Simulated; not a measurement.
**What a change of settings does to a run on In$_{2}$Pt**

The cell is the one relaxed in the Materials Project (mp-22682), not relaxed further here; entries there can be hypothetical.

First run: DFT, r2SCAN, PAW with the program's default frozen-core files, scalar-relativistic.

Command: `dft run input.yaml --threads 1 --pin off --max-ram 4096MiB --backend cpu --events-out ev --progress --plain --runs-dir out` The run took 33 s on 1 thread of Intel(R) Xeon(R) 6975P-C (Granite Rapids), on a shared host, peak memory 0.7 GiB.

```yaml
crystal:
  lattice:
    - [0.0, 3.2056489588, 3.2056489588]
    - [3.2056489588, 0.0, 3.2056489588]
    - [3.2056489588, 3.2056489588, 0.0]
  atoms:
    - { symbol: In, position: [0.25, 0.25, 0.25] }
    - { symbol: In, position: [0.75, 0.75, 0.75] }
    - { symbol: Pt, position: [0.0, 0.0, 0.0] }
kpoints:
  mp_grid: { grid: [11, 11, 11] }
  band_path:
    path:
      - [0.0, 0.0, 0.0]
      - [0.5, 0.0, 0.5]
      - [0.625, 0.25, 0.625]
      - [0.375, 0.375, 0.75]
      - [0.0, 0.0, 0.0]
      - [0.5, 0.5, 0.5]
      - [0.5, 0.25, 0.75]
      - [0.5, 0.0, 0.5]
    npoints: 14
scf:
  occupations: { method: fermi_dirac, width: 0.03 }
hamiltonian:
  xc: r2scan
  pseudopotentials: { kind: paw }
output:
  forces: true
  stress: true
  eigenvalues: true
  efg: { contact_densities: true }
  populations: true
  bader: true
  dos: { projected: true, de: 0.2, e_range: [-14, 8] }
  write_density: true
  write_potential: true
  elf: true
  volumetric_format: npy
```

Result: converged; pressure -0.24 GPa; no gap on the k mesh; 7 SCF iterations.

Spin–orbit coupling is left out, though it moves levels of the heavy atoms by tenths of an eV or more.

The input is then changed:

```diff
@@ -23,6 +23,7 @@
 scf:
   occupations: { method: fermi_dirac, width: 0.03 }
+  initial_density: { chi_scale: 0.1 }
 hamiltonian:
-  xc: r2scan
+  xc: rpbe
   pseudopotentials: { kind: paw }
 output:
@@ -32,9 +33,3 @@
   efg: { contact_densities: true }
   populations: true
-  bader: true
-  dos: { projected: true, de: 0.2, e_range: [-14, 8] }
-  write_density: true
-  write_potential: true
-  elf: true
-  volumetric_format: npy
```

Question: Predict the outcome of the changed run.

Answer: It converged; pressure 5.68 GPa; no gap on the k mesh; 9 SCF iterations.
